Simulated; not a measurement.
**How far is PAW off for Sr?**

```yaml
crystal:
  lattice:
    - [0.00000, 3.04235, 3.04235]
    - [3.04235, 0.00000, 3.04235]
    - [3.04235, 3.04235, 0.00000]
  atoms:
    - { symbol: Sr, position: [0.00000, 0.00000, 0.00000] }
```

The cell comes from COD entry 9008484, which wasn't checked; take it as a given geometry.

Methods: DFT, r2SCAN, PAW with the program's default frozen-core files, scalar-relativistic; DFT, r2SCAN, all-electron LAPW, scalar-relativistic.

For PAW: a Γ-centred 10×10×10 k mesh, Fermi–Dirac smearing of 0.08 eV, cutoff 500 eV, no spin polarisation; the PAW files were made with PBE, and the program remakes their frozen cores for this functional. LAPW targets a basis error of 0.5 meV/atom. The runs share mesh, smearing and spin set-up. Plane-wave (PAW) pressures include the program's estimate of the Pulay term.

Stress and pressure are positive in compression.

Levels count from the Fermi level.

PAW results:

```json
{"quantity": "pressure (GPa)", "PAW": "0.11"}
{"quantity": "highest filled level at X (eV)", "PAW": "-0.568"}
{"quantity": "lowest empty level at X (eV)", "PAW": "0.524"}
{"quantity": "highest filled level at W (eV)", "PAW": "-19.315"}
{"quantity": "lowest empty level at W (eV)", "PAW": "0.121"}
{"quantity": "highest filled level at Γ (eV)", "PAW": "-3.803"}
{"quantity": "lowest empty level at Γ (eV)", "PAW": "2.698"}
```

(1) What does all-electron LAPW give for the same quantities?

Answers

(1) 
```json
{"quantity": "pressure (GPa)", "LAPW": "0.11"}
{"quantity": "highest filled level at X (eV)", "LAPW": "-0.568"}
{"quantity": "lowest empty level at X (eV)", "LAPW": "0.524"}
{"quantity": "highest filled level at W (eV)", "LAPW": "-19.318"}
{"quantity": "lowest empty level at W (eV)", "LAPW": "0.122"}
{"quantity": "highest filled level at Γ (eV)", "LAPW": "-3.804"}
{"quantity": "lowest empty level at Γ (eV)", "LAPW": "2.697"}
```

Cost: of two timed runs behind this, the shorter took 3.6 s of wall time and the longer 5.2 s, on one thread of Intel Xeon Platinum 8488C (Sapphire Rapids), where recorded. Some hosts were shared, and the program was a development build.
